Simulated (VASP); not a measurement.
Here is a VASP 6.6.1 calculation.

File INCAR:

```
SYSTEM = GaP
  PREC = Accurate
  ENCUT = 580
  EDIFF = 1E-6
  ISMEAR = -1
  SIGMA = 0.05
  LREAL = .FALSE.
  LASPH = .TRUE.
  NELM = 60
  ALGO = Normal
  ISIF = 3
  LWAVE = .FALSE.
  LCHARG = .FALSE.
  GGA = PE
  IBRION = 2
  NSW = 60
  EDIFFG = -0.01
```

KPOINTS

```
Automatic mesh
0
G
  8 8 4
  0 0 0
```

POSCAR

```
GaP
1.0
    3.8417188846      0.0000000000      0.0000000000
   -1.9208594423      3.3270261483      0.0000000000
    0.0000000000      0.0000000000      6.3329327300
Ga P
2 2
Direct
    0.3333333333      0.6666666667      0.0000544900
    0.6666666667      0.3333333333      0.5000544900
    0.3333333333      0.6666666667      0.3739455100
    0.6666666667      0.3333333333      0.8739455100
```

Potentials or basis: VASP PAW PBE potentials, release 64 (Ga, P).

Launch:

```sh
$ cat potpaw_PBE.64/Ga/POTCAR potpaw_PBE.64/P/POTCAR > POTCAR
$ mpirun -np 1 vasp_std > vasp.out
```

**Question.** Estimate the relaxed cell.

**Answer.** a = 3.901 Å, b = 3.901 Å, c = 6.427 Å, α = 90.00°, β = 90.00°, γ = 120.00°.

**Question.** What does it give for the relaxed volume?

**Answer.** 21.17 Å³/atom.

**Question.** Estimate the band gap on the k mesh.

**Answer.** 1.29 eV, direct.

**Question.** Predict the space group after relaxing (to 0.05 Å).

**Answer.** P6_3mc (No. 186).

Final structure:
```
CELL_PARAMETERS angstrom
3.90067 0.00000 0.00000
-1.95033 3.37808 0.00000
0.00000 0.00000 6.42660
ATOMIC_POSITIONS crystal
Ga 0.33333 0.66667 0.99999
Ga 0.66667 0.33333 0.49999
P 0.33333 0.66667 0.37401
P 0.66667 0.33333 0.87401
```

A k mesh can miss the band edges.

Cost: the PBE cell relaxation behind this (4 atoms in its input) needed 54 s (wall time) on one MPI rank of Intel Xeon Platinum 8559C (Emerald Rapids). The host was shared, so the time is rough.
